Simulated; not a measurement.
## An input for MgO

MgO is taken as an experimental structure (space group Fm-3m), 2 atoms in the cell. Source: COD entry 9005513; it may be a high-temperature, high-pressure or metastable form.

All numbers below come from an electronic-structure code, DFT, PBE, PAW, plane waves, scalar-relativistic.

```yaml
crystal:
  lattice:
    - [0.0, 2.10565, 2.10565]
    - [2.10565, 0.0, 2.10565]
    - [2.10565, 2.10565, 0.0]
  atoms:
    - { symbol: Mg, position: [0.0, 0.0, 0.0] }
    - { symbol: O, position: [0.5, 0.5, 0.5] }
hamiltonian:
  xc: pbe
  pseudopotentials: { kind: paw }
basis:
  ecutwfc: 420
kpoints:
  mp_grid: { grid: [8, 8, 8] }
scf:
  occupations: { method: fermi_dirac, width: 0.02 }
  lower_state_search: "off"
  mixing: { beta: -0.3 }
output:
  forces: true
  stress: true
```

Gaps of semilocal functionals run low against measured ones.

The run was started with:
```sh
dft run input.yaml --threads 2 --pin off --max-ram 5120MiB --backend cpu --events-out ev --progress --plain --runs-dir out
```

Machine: 2 threads of Intel(R) Xeon(R) Platinum 8259CL CPU @ 2.50GHz (Skylake/Cascade Lake), with other jobs on the host.

Problem. Does the program run this input?

Solution. No, it refuses it: invalid value for `scf.mixing.beta`: must be finite and in (0, 1]; got -0.3

Problem. What has to change?

Solution. The fault: negative β. The mixing step has to be positive. Without it the same cell converges in 6 iterations, with a gap of 4.75 eV on the k-mesh.
